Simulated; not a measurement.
## ScAl (Pm-3m), a film clamped to a substrate

Level of theory: DFT r2SCAN, scalar-relativistic, plane waves, PAW. Cutoff 500 eV, Γ-centred 14×14×14 k-points, Gaussian smearing of 0.15 eV. No spin polarisation. Energies are free energies at this smearing, counted from the undisturbed cell; pressure is positive in compression.

The undisturbed cell (as given, not relaxed at this level; it stands at 0.0 GPa, and it needn't be the usual structure):

```
CELL_PARAMETERS angstrom
3.37035 0.00000 0.00000
0.00000 3.37035 0.00000
0.00000 0.00000 3.37035
ATOMIC_POSITIONS crystal
Sc 0.50000 0.50000 0.50000
Al 0.00000 0.00000 0.00000
```

The cell (2 atoms, V0 = 38.28 Å³) is strained by p along both x and y and by q along z, fractional coordinates fixed. τp = (1/V0) ∂E/∂p = (σxx + σyy)(1 + p)(1 + q) and τq = (1/V0) ∂E/∂q = σzz(1 + p)², with tension positive.

| p | q | ΔE (meV/atom) | τp (GPa) | τq (GPa) |
| --- | --- | --- | --- | --- |
| 0.000 | 0.000 | 0.00 | 0.05 | 0.02 |
| -0.030 | 0.000 | 19.59 | -11.41 | -4.77 |
| 0.030 | 0.000 | 17.27 | 9.27 | 4.04 |
| 0.000 | -0.030 | 5.63 | -4.46 | -3.32 |
| 0.000 | 0.030 | 4.89 | 4.32 | 2.60 |

Question: Get the second derivatives of the energy density.

Answer: Central differences give A = ∂τp/∂p = 345 GPa (C11 + C22 + 2 C12), C = ∂τq/∂q = 99 GPa (C33) and the cross term B = ∂τq/∂p = 147 GPa (C13 + C23); ∂τp/∂q = 146 GPa must equal B, and any difference shows higher-order terms. Steps this large leave an error of some per cent of A or C in all of these, which can swamp a small B. The ions are clamped. In a cubic crystal C11 = C = 99, C12 = B/2 = 73 GPa and A should be 2(C11 + C12) = 344 GPa; the bulk modulus is (C11 + 2 C12)/3 = 82 GPa.

Question: A film of this crystal grows with z along the normal on a substrate that imposes p. How does its thickness respond, and what does the misfit cost?

Answer: Count p and q from the stress-free cell. A free surface needs τq = 0, so q = −(B/C) p = -1.49 p. The energy density left is (A − B²/C) p²/2 = M p², with the biaxial modulus M = 63 GPa; a misfit of 1 % costs 0.75 meV/atom, against 2.06 meV/atom if the thickness were held.

In a metal these slopes depend on the k mesh and the smearing.

Under misfit, the film changes shape more readily than volume. With the surface free, the thickness responds by -1.49 p, not far from the volume-conserving limit, and relaxation removes well over half of the clamped strain energy. The reason is that C11 = 99 GPa lies only modestly above C12 = 73 GPa, so the lattice resists tetragonal shear weakly.

This fits the geometry of the CsCl structure. The nearest Sc–Al contacts run along the body diagonals, and a volume-conserving tetragonal strain leaves their length unchanged to first order, whereas uniform compression shortens them all. Resistance to the shear must therefore come largely from more distant neighbours and the band energy, probably with a contribution from Sc d states.

Clamping the ions costs nothing here, since both atoms sit on inversion centres and these strains induce no internal displacement. Compression costs more than equal tension for both strains, as expected from steepening short-range repulsion. C44 isn't probed, so neither full elastic stability nor the response of other film orientations follows.

Run times: 8 of the runs behind this (r2SCAN single point; inputs of 2 atoms) took 6.3 to 25 s of wall time each (median 19 s), on one thread of Intel Xeon at 2.5 GHz (Skylake/Cascade Lake), where recorded. Launch command of the longest: `dft run input.yaml --threads 1 --pin off --max-ram 2560MiB --backend cpu --events-out ev --progress --plain --runs-dir out`. Some hosts were shared with other jobs. The program was a development build.
